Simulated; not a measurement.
# Equilibrium volume of Pb by functional

```cif
data_structure
_symmetry_space_group_name_H-M 'C2/m'
_symmetry_Int_Tables_number 12
_cell_length_a 6.0772
_cell_length_b 3.5006
_cell_length_c 6.4519
_cell_angle_alpha 90.000
_cell_angle_beta 109.140
_cell_angle_gamma 90.000
_cell_volume 129.67
loop_
_atom_site_label
_atom_site_type_symbol
_atom_site_symmetry_multiplicity
_atom_site_Wyckoff_symbol
_atom_site_fract_x
_atom_site_fract_y
_atom_site_fract_z
_atom_site_occupancy
Pb1 Pb 4 i 0.09149 0.00000 0.27371 1
```

The runs use the primitive cell with vectors (3.039, -1.750, 0.000), (3.039, 1.750, 0.000), (-2.115, 0.000, 6.095) Å, to which the k mesh refers.

The cell is the one relaxed in the Materials Project (mp-1057273), not relaxed further here; entries there can be hypothetical.

No spin–orbit coupling, which matters for the heavy atoms here.

All-electron LAPW, scalar-relativistic.

The runs use a Γ-centred 11×11×6 k mesh, Fermi–Dirac smearing of 0.08 eV, basis error target 0.5 meV/atom, no spin polarisation.

With r²SCAN, a Birch–Murnaghan fit over five volumes gives V0 = 32.25 Å³/atom, B0 = 41.7 GPa and B0′ = 4.87. At the listed cell (32.42 Å³/atom) the functionals give these pressures:

```tsv
functional	P (GPa)
r²SCAN	-0.22
LDA	-3.01
PBEsol	-1.60
PBE	0.98
```

Problem. Taking the stiffness at this cell, B = B0 + B0′P = 40.6 GPa, to hold for all functionals, estimate each one's zero-pressure volume for this shape.

Solution. Murnaghan's form from the cell, V0 = V (1 − B0′P/B)^(−1/B0′), gives LDA 30.43, PBEsol 31.27, PBE 33.26 Å³/atom, against 32.25 for r²SCAN; in length, LDA -1.9 %, PBEsol -1.0 %, PBE +1.0 % from r²SCAN. Each functional's own stiffness differs, by 20 to 30 % at times, and the shifts of volume are uncertain by as much.

Problem. A second LDA run at V/V(cell) = 0.96 gives -1.47 GPa. Use both LDA points to improve its estimate.

Solution. The mean modulus over that step is −ΔP/Δln V = 38 GPa. A Murnaghan curve with the same B0′ through both points has B0 = 49 GPa and V0 = 30.13 Å³/atom, which replaces the first estimate of 30.43.

Timing: 9 timed runs behind this (inputs of 2 atoms) needed 76 s to 2.8 min of wall time each (median 2.4 min), on one thread (processor not recorded). The program was a development build.
